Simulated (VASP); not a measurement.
**VASP 6.6.1, PBE single-point calculation, CuCl (strained database structure)**

INCAR

```
ISIF = 2
LREAL = .FALSE.
PREC = Accurate
NELM = 120
ENCUT = 520
LCHARG = .FALSE.
LWAVE = .FALSE.
NBANDS = 16
IBRION = -1
GGA = PE
ISMEAR = -1
LASPH = .TRUE.
NSW = 0
EDIFF = 1E-7
SIGMA = 0.02
```

KPOINTS

```
KPOINTS created by Atomic Simulation Environment
0
Gamma
8 8 8
0 0 0
```

KPOINTS_OPT

```
special points
6
Reciprocal
0.0000000000 0.0000000000 0.0000000000 1
0.4999999990 0.4999681967 -0.0000318023 1
0.6249920489 0.6249522960 0.2499602471 1
0.7499761490 0.3749284471 0.3749522981 1
0.4999840994 0.4999522971 0.4999681977 1
0.7499840988 0.4999363964 0.2499522976 1
```

POSCAR

```
Cu Cl
 1.0000000000000000
     1.9362730274051947    1.1179077535970008    3.1616189682000000
    -1.9362730274051947    1.1179077535970008    3.1616189682000000
     0.0000000000000000   -2.2358155071940016    3.1616189682000000
 Cu  Cl
   1   1
Cartesian
 -0.0000000000000001 -0.0000000000000001  9.4041231067958702
 -0.0000000000000000  0.0000000000000000  2.2907054565759313
```

VASP ran with the recommended PBE PAW datasets (18 valence electrons in the cell).

Command

```
mpirun -np 1 vasp_std
```

OSZICAR

```
N       E                     dE             d eps       ncg     rms          rms(c)
DAV:   1     0.114489760061E+03    0.11449E+03   -0.84387E+03  2096   0.139E+03
DAV:   2     0.279076827123E+01   -0.11170E+03   -0.10154E+03  2296   0.262E+02
DAV:   3    -0.630124138841E+01   -0.90920E+01   -0.89520E+01  2720   0.770E+01
DAV:   4    -0.652817800651E+01   -0.22694E+00   -0.22676E+00  2560   0.120E+01
DAV:   5    -0.653754642512E+01   -0.93684E-02   -0.93677E-02  2984   0.264E+00    0.500E+00
DAV:   6    -0.640894770250E+01    0.12860E+00   -0.12747E+00  2664   0.296E+01    0.294E+00
DAV:   7    -0.634049174714E+01    0.68456E-01   -0.41645E-01  2248   0.164E+01    0.178E+00
DAV:   8    -0.633885178748E+01    0.16400E-02   -0.12110E-02  3352   0.119E+00    0.667E-01
DAV:   9    -0.633888593652E+01   -0.34149E-04   -0.27242E-03  2968   0.126E+00    0.629E-02
DAV:  10    -0.633893901037E+01   -0.53074E-04   -0.38613E-04  3440   0.379E-01    0.302E-02
DAV:  11    -0.633899457485E+01   -0.55564E-04   -0.91970E-05  2392   0.102E-01    0.112E-02
DAV:  12    -0.633899343029E+01    0.11446E-05   -0.36852E-06  3376   0.272E-02    0.668E-03
DAV:  13    -0.633899369135E+01   -0.26107E-06   -0.13725E-06  3112   0.156E-02    0.304E-03
DAV:  14    -0.633899372154E+01   -0.30180E-07   -0.86558E-08  2280   0.634E-03
   1 F= -.63389937E+01 E0= -.63389937E+01  d E =-.236004E-07
       N       E                     dE             ncg
DAV:   1     0.227805223694E+04   -0.27690E+04      192
DAV:   2     0.159322494602E+04   -0.68483E+03      208
DAV:   3     0.153447071931E+04   -0.58754E+02      264
DAV:   4     0.153300425094E+04   -0.14665E+01      232
DAV:   5     0.153295256796E+04   -0.51683E-01      272
DAV:   6     0.153295028357E+04   -0.22844E-02      240
DAV:   7     0.153295022224E+04   -0.61328E-04      288
DAV:   8     0.153295022207E+04   -0.17777E-06      232
DAV:   9     0.153295022207E+04   -0.87812E-09      208
```

From OUTCAR

```
k-points           NKPTS =     65   k-points in BZ     NKDIM =     65   number of bands    NBANDS=     16

   NELECT =      18.0000    total number of electrons

   dimension x,y,z NGX =    30 NGY =   30 NGZ =   30
   dimension x,y,z NGXF=    60 NGYF=   60 NGZF=   60

  energy-cutoff  :      520.00
  volume of cell :       41.06
      direct lattice vectors                 reciprocal lattice vectors
     1.936273027  1.117907754  3.161618968     0.258228046  0.149088032  0.105431216
    -1.936273027  1.117907754  3.161618968    -0.258228046  0.149088032  0.105431216
     0.000000000 -2.235815507  3.161618968     0.000000000 -0.298176064  0.105431216

 k-points in reciprocal lattice and weights: KPOINTS created by Atomic Simulation Env
   0.00000000  0.00000000  0.00000000       0.002
   0.12500000  0.00000000  0.00000000       0.012
   0.25000000  0.00000000  0.00000000       0.012
   0.37500000  0.00000000  0.00000000       0.012
   0.50000000  0.00000000  0.00000000       0.006
   0.12500000  0.12500000  0.00000000       0.012
   0.25000000  0.12500000  0.00000000       0.023
   0.37500000  0.12500000  0.00000000       0.023
   ...

 E-fermi :   3.8014

 k-point     1 :       0.0000    0.0000    0.0000
  band No.  band energies     occupation
      1     -13.3072      2.00000
      2      -1.2353      2.00000
      3      -1.2353      2.00000
      4      -1.2347      2.00000
      5       2.1792      2.00000
      6       2.1792      2.00000
      7       3.5475      1.99999
      8       3.5477      1.99999
      9       3.5477      1.99999
     10       4.0292      0.00002
     11      10.2994      0.00000
     12      10.2994      0.00000
     13      10.3007      0.00000
     14      15.2124      0.00000
     15      15.2124      0.00000
     16      16.0172      0.00000

 k-point     2 :       0.1250    0.0000    0.0000
  band No.  band energies     occupation
      1     -13.2513      2.00000
      2      -1.5292      2.00000
      3      -1.2326      2.00000
      4      -1.2321      2.00000
      5       2.1710      2.00000
      6       2.1710      2.00000
      7       3.2024      2.00000
      8       3.4812      2.00000
      9       3.4813      2.00000
     10       4.6746      0.00000
     11       9.9364      0.00000
     12      10.4905      0.00000
     13      10.4914      0.00000
     14      14.6822      0.00000
     15      14.6825      0.00000
     16      16.5259      0.00000

 k-point     3 :       0.2500    0.0000    0.0000
  band No.  band energies     occupation
      1     -13.1113      2.00000
      2      -2.1403      2.00000
      3      -1.2282      2.00000
      4      -1.2277      2.00000
      5       2.1717      2.00000
      6       2.1718      2.00000
      7       2.7760      2.00000
      8       3.3141      2.00000
      9       3.3142      2.00000
     10       5.6582      0.00000
     11       9.5631      0.00000
     12      10.7817      0.00000
     13      10.7821      0.00000
     14      14.4570      0.00000
     15      14.4580      0.00000
     16      15.7195      0.00000

 k-point     4 :       0.3750    0.0000    0.0000
  band No.  band energies     occupation
      1     -12.9639      2.00000
      2      -2.6684      2.00000
      3      -1.2270      2.00000
      4      -1.2267      2.00000
      5       2.2112      2.00000
      6       2.2113      2.00000
      7       2.4294      2.00000
      8       3.1242      2.00000
      9       3.1244      2.00000
     10       6.2567      0.00000
     11       9.8501      0.00000
     12      10.7809      0.00000
     13      10.7811      0.00000
     14      15.2807      0.00000
     15      15.3723      0.00000
     16      15.3737      0.00000

 k-point     5 :       0.5000    0.0000    0.0000
  band No.  band energies     occupation
      1     -12.9004      2.00000
      2      -2.8719      2.00000
      3      -1.2275      2.00000
      4      -1.2272      2.00000
      5       2.2453      2.00000
      6       2.2455      2.00000
      7       2.2942      2.00000
      8       3.0317      2.00000
      9       3.0320      2.00000
     10       6.3875      0.00000
     11      10.1977      0.00000
     12      10.7155      0.00000
     13      10.7158      0.00000
     14      15.3436      0.00000
     15      16.5052      0.00000
     16      16.5069      0.00000

 k-point     6 :       0.1250    0.1250    0.0000
  band No.  band energies     occupation
      1     -13.2327      2.00000
      2      -1.5651      2.00000
      3      -1.2576      2.00000
      4      -1.2572      2.00000
      5       2.1281      2.00000
      6       2.2043      2.00000
      7       3.2589      2.00000
      8       3.3752      2.00000
      9       3.3753      2.00000
     10       4.8881      0.00000
     11       9.6279      0.00000
     12      10.6828      0.00000
     13      10.6836      0.00000
     14      13.6617      0.00000
     15      15.3498      0.00000
     16      17.2542      0.00000

 k-point     7 :       0.2500    0.1250    0.0000
  band No.  band energies     occupation
      1     -13.1207      2.00000
      2      -2.0083      2.00000
      3      -1.2762      2.00000
      4      -1.2709      2.00000
      5       2.0948      2.00000
      6       2.2251      2.00000
      7       2.9093      2.00000
      8       3.1928      2.00000
      9       3.2760      2.00000
     10       5.7528      0.00000
     11       9.2134      0.00000
     12      10.8428      0.00000
     13      11.0817      0.00000
     14      13.1831      0.00000
     15      15.2963      0.00000
     16      17.1843      0.00000

 k-point     8 :       0.3750    0.1250    0.0000
  band No.  band energies     occupation
      1     -12.9750      2.00000
      2      -2.4947      2.00000
      3      -1.3325      2.00000
      4      -1.2682      2.00000
      5       2.1189      2.00000
      6       2.2521      2.00000
      7       2.5087      2.00000
      8       3.0192      2.00000
      9       3.1112      2.00000
     10       6.5570      0.00000
     11       9.3275      0.00000
     12      10.5861      0.00000
     13      11.1971      0.00000
     14      14.0206      0.00000
     15      15.8835      0.00000
     16      16.5235      0.00000

 k-point     9 :       0.5000    0.1250    0.0000
  band No.  band energies     occupation
      1     -12.8823      2.00000
      2      -2.7612      2.00000
      3      -1.4035      2.00000
      4      -1.2494      2.00000
      5       2.1669      2.00000
      6       2.2515      2.00000
      7       2.3141      2.00000
      8       2.9367      2.00000
      9       2.9618      2.00000
     10       6.8518      0.00000
     11       9.6221      0.00000
     12      10.7122      0.00000
     13      11.0690      0.00000
     14      15.1275      0.00000
     15      16.5286      0.00000
     16      16.6267      0.00000

 k-point    10 :      -0.3750    0.1250    0.0000
  band No.  band energies     occupation
      1     -12.9033      2.00000
      2      -2.6946      2.00000
      3      -1.4347      2.00000
      4      -1.2227      2.00000
      5       2.1843      2.00000
      6       2.2132      2.00000
      7       2.3687      2.00000
      8       2.8720      2.00000
      9       3.0846      2.00000
     10       6.8212      0.00000
     11       9.7153      0.00000
     12      10.5117      0.00000
     13      11.0137      0.00000
     14      15.0503      0.00000
     15      16.0006      0.00000
     16      16.7499      0.00000

 k-point    11 :      -0.2500    0.1250   -0.0000
  band No.  band energies     occupation
      1     -13.0240      2.00000
      2      -2.3320      2.00000
      3      -1.3991      2.00000
      4      -1.2048      2.00000
      5       2.1269      2.00000
      6       2.2287      2.00000
      7       2.6312      2.00000
      8       2.9702      2.00000
      9       3.2888      2.00000
     10       6.3540      0.00000
     11       9.5114      0.00000
     12      10.4374      0.00000
     13      10.9947      0.00000
     14      13.8425      0.00000
     15      15.5249      0.00000
     16      16.7275      0.00000

 k-point    12 :      -0.1250    0.1250    0.0000
  band No.  band energies     occupation
      1     -13.1672      2.00000
      2      -1.8539      2.00000
      3      -1.3110      2.00000
      4      -1.2094      2.00000
      5       2.1308      2.00000
      6       2.1989      2.00000
      7       3.0097      2.00000
      8       3.1880      2.00000
      9       3.4486      2.00000
     10       5.4009      0.00000
     11       9.5894      0.00000
     12      10.6559      0.00000
     13      10.7146      0.00000
     14      13.8241      0.00000
     15      14.7966      0.00000
     16      17.4790      0.00000

 ...

  Total       -0.3100299     -0.3100299     -0.3091734      0.0000000      0.0000000     -0.0000000
  in kB      -12.0970886    -12.0970886    -12.0636683      0.0000000      0.0000000     -0.0000000
  external PRESSURE =     -12.0859485 kB  Pullay stress =       0.0000000 kB

 POSITION                                       TOTAL-FORCE (eV/Angst)
 -----------------------------------------------------------------------------------
      0.00000      0.00000      9.40412         0.000000      0.000000      0.000046
      0.00000      0.00000      2.29071         0.000000      0.000000     -0.000046
 -----------------------------------------------------------------------------------
    total drift:                                0.000000      0.000000      0.000039

  FREE ENERGIE OF THE ION-ELECTRON SYSTEM (eV)
  ---------------------------------------------------
  free  energy   TOTEN  =        -6.3389937215 eV

  energy  without entropy=       -6.3389936979  energy(sigma->0) =       -6.33899371
```

```yaml
gap_between_bands_v_and_c: 0.48 eV
least_direct_gap: 0.48 eV
pressure: -1.2 GPa
```

Band v is the last that the valence electrons fill when counted band by band, and c is the next.

The run took about 41 s on one core of a shared host (Intel Xeon Platinum 8488C) and held 0.21 GiB at most.
